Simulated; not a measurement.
# CsI: under pressure, part 3 of 3

The task, for CsI: put it under pressure.

DFT PBEsol, scalar-relativistic, plane waves, PAW. Earlier steps stand in the parts before.

## (6) Phonons at Γ at 40 GPa

File input.yaml:

```yaml
crystal:
  lattice:
    - [3.6543643405, 0.0, 0.0]
    - [0.0, 3.6543643405, 0.0]
    - [0.0, 0.0, 3.6543643405]
  atoms:
    - { symbol: Cs, position: [0.0, 0.0, 0.0] }
    - { symbol: I, position: [0.5, 0.5, 0.5] }
basis:
  ecutwfc: 420
kpoints:
  mp_grid: { grid: [8, 8, 8] }
hamiltonian:
  xc: pbesol
scf:
  occupations: { method: fixed }
output:
  eigenvalues: true
phonons:
  method: dfpt
  dielectric: true
  rigid_motions: translations
  eigenvectors: true
```

On the command line:

```sh
$ dft run input.yaml --threads 1 --pin off --max-ram 1228MiB --backend cpu --events-out ev --progress --plain --runs-dir out
```

Log:

```text
Warning: RAYON_NUM_THREADS=1 ignored (pool sized by the plan → 1); use --threads N
Engine: dft, x86_64-unknown-linux-gnu
Pseudopotentials: kind: paw
Pseudopotential: Cs, paw, valence charge 9, recommended cutoff 420 eV (normal), Cs.paw
Pseudopotential: I, paw, valence charge 17, recommended cutoff 420 eV (normal), I.paw
Functional definition: PBEsol
  exchange = pbesol_x
  correlation = pbesol_c
Crystal: 2 atoms, lattice volume = 48.802 Å³
Basis set: ecut = 420 eV, 949 PW (Γ), exchange–correlation on 50×50×50 points (8 copies of the dense FFT grid, shifted against one another)
Bands: 17, of which v1, the nominal top of the filled ones, is band 13 counted from 1 (12 counted from 0)
Symmetry: 48 space group operations
k-points: 75 of 512 (irreducible under 8 space group operations, time reversal used)
Non-local potential: Cs, projectors of the file, l = 0: 3, l = 1: 2, l = 2: 2, l = 3: 2
Non-local potential: I, projectors of the file, l = 0: 2, l = 1: 2, l = 2: 2, l = 3: 2
PAW form: soft (Blöchl's): semilocal exchange-correlation on the pseudo side does not see the compensation charge
PAW frozen core: Cs, regenerated for the run's functional, and the local potential with it (the file was generated under x = pbe(κ = 0.804, μ = 0.2195149727645171), c = pbe(β = 0.06672455060314922))
PAW frozen core: I, regenerated for the run's functional, and the local potential with it (the file was generated under x = pbe(κ = 0.804, μ = 0.2195149727645171), c = pbe(β = 0.06672455060314922))
PAW one-centre angular grid: Cs, 194 points (default); XC on 64 Gauss nodes
PAW one-centre angular grid: I, 590 points (default); XC on 64 Gauss nodes
Initial density: superposition of atomic densities (neutral atoms: chi_scale 0, normalization atom), corrected by the library's trained network
Initial wavefunctions: pseudopotential atomic-orbital guess
Functional: x = pbesol(κ = 0.804, μ = 0.12345679012345678), c = pbesol(β = 0.046)
SCF iter   1: F=—  HF=-13018.297040 eV  |F-HF|=—  |Δ(HF+E_count)|=         —  Δρ=2.92e-3  dr2=5.14e-3  ethr=1.77e-3  ⟨swp⟩=4.5  Hψ=6021  notcnv=0  defer=129
preconditioner: auto → Resta (q_TF=auto, 2.456 Å⁻¹)  ε∞=3.7  [insulator: Δε(μ)=1.159 eV  Ē_g=12.114 eV  n_scr=18 (ndim 8)  ℏωp=19.9 eV  f_vac=0.000  ε∞_Penn≈3.7]
SCF iter   2: F=—  HF=-13018.296655 eV  |F-HF|=—  |Δ(HF+E_count)|=   3.86e-4  Δρ=1.65e-3  dr2=1.58e-3  ethr=1.98e-5  ⟨swp⟩=2.5  Hψ=2618  notcnv=0  defer=146
SCF iter   3: F=—  HF=-13018.296917 eV  |F-HF|=—  |Δ(HF+E_count)|=   2.62e-4  Δρ=3.00e-4  dr2=4.97e-5  ethr=6.09e-6  ⟨swp⟩=4.0  Hψ=2617  notcnv=0  defer=142
SCF iter   4: F=—  HF=-13018.296889 eV  |F-HF|=—  |Δ(HF+E_count)|=   2.76e-5  Δρ=1.24e-4  dr2=9.98e-6  ethr=1.91e-7  ⟨swp⟩=2.0  Hψ=2383  notcnv=0  defer=143
SCF iter   5: F=—  HF=-13018.296885 eV  |F-HF|=—  |Δ(HF+E_count)|=   4.41e-6  Δρ=4.60e-5  dr2=1.63e-6  ethr=3.84e-8  ⟨swp⟩=2.0  Hψ=2250  notcnv=0  defer=140
SCF iter   6: F=—  HF=-13018.296884 eV  |F-HF|=—  |Δ(HF+E_count)|=   2.75e-7  Δρ=1.14e-5  dr2=1.07e-7  ethr=6.26e-9  ⟨swp⟩=2.0  Hψ=2250  notcnv=0  defer=123
SCF iter   7: F=—  HF=-13018.296884 eV  |F-HF|=—  |Δ(HF+E_count)|=   6.01e-8  Δρ=2.18e-6  dr2=4.18e-9  ethr=4.12e-10  ⟨swp⟩=2.0  Hψ=2250  notcnv=0  defer=123
SCF iter   8: F=-13018.296884 eV  HF=-13018.296884 eV  |F-HF|=1.46e-11  |Δ(HF+E_count)|=   2.45e-9  Δρ=1.31e-7  dr2=1.38e-11  ethr=1.00e-12  ⟨swp⟩=9.8  Hψ=10093  notcnv=0
SCF 1 converged in 8 iterations: F = -13018.296884 eV  dr2 = 1.38e-11
DFPT response loops at Γ: preconditioner auto → none (the input reference at scf.mixing.eps_inf says where Resta's filter doesn't serve); β = 0.50; Broyden in place of MSR1
── the response to a field inside a basis, on 14×14×14 k-points: an SCF that follows is theirs, and a resumed run solves both again ──
Bands: 14, of which v1, the nominal top of the filled ones, is band 13 counted from 1 (12 counted from 0)
k-points: 84 of 2744
Initial density: handed on by an earlier stage of this run
Initial wavefunctions: pseudopotential atomic-orbital guess (no wavefunctions were taken with the density)
Eigensolver: Dense (84 Hₖ)
SCF iter   1: F=—  HF=-13018.295720 eV  |F-HF|=—  |Δ(HF+E_count)|=         —  Δρ=5.30e-5  dr2=9.65e-7  ethr=1.00e-1
preconditioner: auto → Resta (q_TF=auto, 2.456 Å⁻¹)  ε∞=4.7  [insulator: Δε(μ)=1.448 eV  Ē_g=10.336 eV  n_scr=18 (ndim 8)  ℏωp=19.9 eV  f_vac=0.000  ε∞_Penn≈4.7]
SCF iter   2: F=—  HF=-13018.295720 eV  |F-HF|=—  |Δ(HF+E_count)|=   1.91e-7  Δρ=2.90e-5  dr2=2.85e-7  ethr=3.71e-9
SCF iter   3: F=-13018.295720 eV  HF=-13018.295720 eV  |F-HF|=1.86e-10  |Δ(HF+E_count)|=   1.03e-7  Δρ=3.67e-6  dr2=7.13e-9  ethr=1.10e-9
SCF 1 converged in 3 iterations: F = -13018.295720 eV  dr2 = 7.13e-9
DFPT response loops at Γ: mixed as the last ones told, above
WARN: field response: inside a basis, on 14×14×14 points, no mesh in reach settles it: take ε∞, Z* and everything formed from them with what they may err, as stated (eps_inf_uncertainty, zstar_uncertainty_e), and compare with field_mesh: kpoints on a denser kpoints.mp_grid
WARN: field response: ε∞ stands inside a basis, on 14×14×14 points; the force constants stand on the 8×8×8 k-mesh, whose period is 11.83 times the interband length at k = (0.0000, 0.0000, 0.0000), direct gap 1.199 eV, under 14: take them and everything formed from them as unconverged, and compare with a denser kpoints.mp_grid
SCF converged after 8 iterations
Free energy (F): -13018.296884 eV
Harris-Foulkes:  -13018.296884 eV  (|F-HF|=1.46e-11)
Internal energy: -13018.296884 eV  (E = F + TS)
E sigma→0 (E₀):  -13018.296884 eV
Fermi energy:    13.620314 eV
--- Per-component energies (eV) ---
  E_band       = -220.300115
  E_kinetic    = 349.708552
  E_local      = -1654.455005  (includes V_loc(G=0)·N_el)
  E_nonlocal   = -55.798704
  E_hartree    = 923.140402
  E_xc         = -308.638336
  E_vxc        = -266.253686  (∫ρ·V_xc dr)
  E_paw        = -9721.023981  (= ΣΔE_a)
  E_vpaw       = -439.782293  (= ΣTr[D̂ρ^β])
  E_aug_tail   = 0.000012  (compensation charges beyond the density's cutoff)
  E_ewald      = -2551.786127
  E_core_change = 0.556302  (= ΣΔE_core)
  E_smearing   = -0.000000  (= −TS)
  E_closure    = -0.000000  (closes the sum)
  Σ components = -13018.296884   (vs F -13018.296884, Δ=0.00e0)
--- Band table (eV; the first three rows and the last of 75) ---
  k-point 0: bands = ["-30.7464", "-30.7464", "-30.7464", "-30.7416", "-30.7416", "-8.0231", "0.8206", "5.7078", "5.7078", "5.7078", "13.6203", "13.6203", "13.6203", "14.8190", "14.8190", "21.0509", "21.9080"]
  k-point 1: bands = ["-30.7466", "-30.7466", "-30.7464", "-30.7415", "-30.7407", "-7.9608", "0.6392", "5.7061", "5.7962", "5.7962", "12.7488", "13.3707", "13.3707", "14.9690", "15.7313", "21.6595", "21.6595"]
  k-point 2: bands = ["-30.7471", "-30.7471", "-30.7463", "-30.7415", "-30.7386", "-7.8019", "0.1817", "5.8476", "6.0283", "6.0283", "11.2566", "12.7625", "12.7625", "15.4121", "17.7243", "20.5917", "21.6438"]
  k-point 74: bands = ["-30.7492", "-30.7492", "-30.7492", "-30.7325", "-30.7325", "-6.9595", "1.7053", "4.6179", "4.6179", "4.6179", "8.7599", "8.7599", "8.7599", "23.5116", "23.5116", "23.5116", "25.3319"]
--- Phonons (Γ-DFPT): 2 representative perturbations + reference, on 75 of 512 k-points (Σ response iterations 6) ---
  k mesh reduced under 8 symmetry operations, with k and −k counted as one. Each operation leaves every solved perturbation unchanged. A smaller set is not considered because the run solves the response to a homogeneous field
  ASR residual: 6.537e-5 → 0.000e0 eV/Å²; symmetrization residual: 1.271e-5 eV/Å²
  ASR residual per site (eV/Å²): 6.54e-5 5.43e-5
  Γ frequencies (cm⁻¹): 0.00 0.00 0.00 192.61 192.61 192.61
  ε∞ (high-frequency dielectric tensor):
        7.065993     0.000000     0.000000
        0.000000     7.065993     0.000000
        0.000000     0.000000     7.065993
  ε⁰ (static dielectric tensor: ions relaxed, cell fixed):
        8.059950     0.000000     0.000000
        0.000000     8.059950     0.000000
        0.000000     0.000000     8.059950
  ε⁰ − ε∞ (ionic part):
        0.993957     0.000000     0.000000
        0.000000     0.993957     0.000000
        0.000000     0.000000     0.993957
  softest optical mode at Γ: 192.61 cm⁻¹; the repairs (sum rule, projections) moved no ω² at Γ by more than (0.55 cm⁻¹)²
  Born effective charges Z* (e; rows j = field, columns β = displacement):
    site 0:
         1.54084    0.00000    0.00000
        -0.00000    1.54084    0.00000
         0.00000   -0.00000    1.54084
    site 1:
        -1.54084   -0.00000    0.00000
         0.00000   -1.54084    0.00000
         0.00000    0.00000   -1.54084
  Z* charge neutrality: 1.423e-3 e pre-enforcement
  solved inside a basis spanned on kpoints, on 14×14×14 k-points, which do not settle them: ε∞ is read to err by 4.5e-2, Z* by 1.9e-2 e (field_mesh: kpoints solves on kpoints); Z* is corrected for what the basis lacks
  optical modes at Γ without the LO–TO term, one row a degenerate level:
      ω (cm⁻¹)  modes    IR ((D/Å)²/amu)
        192.61      3             2.5313
  optical modes at Γ + LO–TO along q̂ = [1.0000, 0.0000, 0.0000]:
      ω (cm⁻¹)  modes    IR ((D/Å)²/amu)
        192.61      2             1.6875
        205.71      1             0.8438
  optical modes at Γ + LO–TO along q̂ = [0.0000, 1.0000, 0.0000]:
      ω (cm⁻¹)  modes    IR ((D/Å)²/amu)
        192.61      2             1.6875
        205.71      1             0.8438
  optical modes at Γ + LO–TO along q̂ = [0.0000, 0.0000, 1.0000]:
      ω (cm⁻¹)  modes    IR ((D/Å)²/amu)
        192.61      2             1.6875
        205.71      1             0.8438
```

Run time: 67 s. Hardware: 1 thread of Intel Xeon Platinum 8259CL at 2.50GHz (Skylake/Cascade Lake), shared host; peak memory 0.67 GiB.

The optical modes at Γ, the three translations left out and without the macroscopic field of LO modes (i: imaginary):

| cm⁻¹ | meV | modes | IR intensity ((D/Å)²/amu) |
| --- | --- | --- | --- |
| 193 | 23.9 | 3 | 2.53 |

Born effective charges (e), diagonal parts, one row a distinct site:

```
atom   Z*xx   Z*yy   Z*zz   mean
 Cs1   1.54   1.54   1.54   1.54
  I2  -1.54  -1.54  -1.54  -1.54
```

Each polar mode adds Δε = (4.92064×10⁷/V)·S/ν² along x (S its oscillator strength in e²/amu, ν in cm⁻¹, V = 48.80 Å³):

| ν (cm⁻¹) | S_xx | Δε |
| --- | --- | --- |
| 192.6 | 0.0366 | 0.99 |

The sum is 0.99; with ε∞,xx = 7.07 that makes 8.06, and the run's static tensor has 8.06.

For a wave vector along x the longitudinal modes lie at 206 cm⁻¹. The Lyddane–Sachs–Teller product Π(ν_LO/ν_TO)² = 1.14 matches ε0/ε∞ = 1.14.

## (7) Pressure by pressure

– marks what wasn't computed in this session; modes, where two pressures or more have them, stand by rank, without the LO field. With fixed occupations a gap that closes under pressure can go unseen.

|  | 0 GPa | 40 GPa |
| --- | --- | --- |
| volume (Å³/atom) | 45.78 | 24.40 |
| gap on the mesh (eV) | 3.85 | 1.20 |
| ε∞, mean | – | 7.07 |
| ε0, mean | – | 8.1 |

## (8) What came out

The summary covers parts 1 to 3.

```
                                                                         quantity                  value
                              optical modes at Γ (without the LO field) at 40 GPa               193 cm⁻¹
                                                   ε∞, principal values at 40 GPa                   7.07
                                                                 volume at 40 GPa  0.533 of that at rest
step 4, run with hubbard.sites [{species: I, l: f, u_eff: 30.0}] (against step 3)                refused
```

In words: All optical modes at Γ at 40 GPa are real, so no distortion that keeps the cell lowers the energy to second order; that says nothing of other wave vectors. At 40 GPa the volume is 46.7 % smaller. The gap on the mesh goes from 3.85 to 1.20 eV. Other phases may be more stable at such pressures. These runs have no spin-orbit coupling; with I it would split and shift bands.

These are semilocal Kohn-Sham gaps, which aren't the measured quantity. Such gaps usually fall short of the measured ones; spin-orbit coupling, left out here, narrows gaps with I, so the two errors partly cancel.
